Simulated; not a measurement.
The system is CuI.

```
I Cu
1.0
     4.31000    0.00000    0.00000
    -2.15500    3.73257    0.00000
     0.00000    0.00000    7.09000
I Cu
2 2
Direct
  0.66667 0.33333 0.88500
  0.33333 0.66667 0.38500
  0.66667 0.33333 0.50000
  0.33333 0.66667 0.00000
```

Measurements of this composition are mostly on another form, of space group No. 216.

Program: an electronic-structure code. Alike in all runs: potentials or basis all-electron LAPW, scalar-relativistic; no spin polarisation; cell as given; k mesh 7 × 7 × 4; smearing fermi-dirac 0.05 eV.

Task: Order these runs on this cell by their band gap on the k mesh, lowest first.
A. level PBE; cutoff (eV) 284; basis error allowed 0.001 eV/atom
B. level r2SCAN; cutoff (eV) 263; basis error allowed 0.002 eV/atom
C. level LDA; cutoff (eV) 263; basis error allowed 0.002 eV/atom

Result: C (0.92 eV), A (1.10 eV), B (1.59 eV).

Caveats: spin-orbit coupling is left out, which moves the levels of the heavy elements.

Wall-clock times with 4 atoms in the input: LDA band structure, 54 s; r2SCAN band structure, 57 s; PBE single point, 57 s. They ran on 2 threads of Arm Neoverse V1. Each time covers all that its run computed. The hosts were shared with other jobs. The program was a development build.
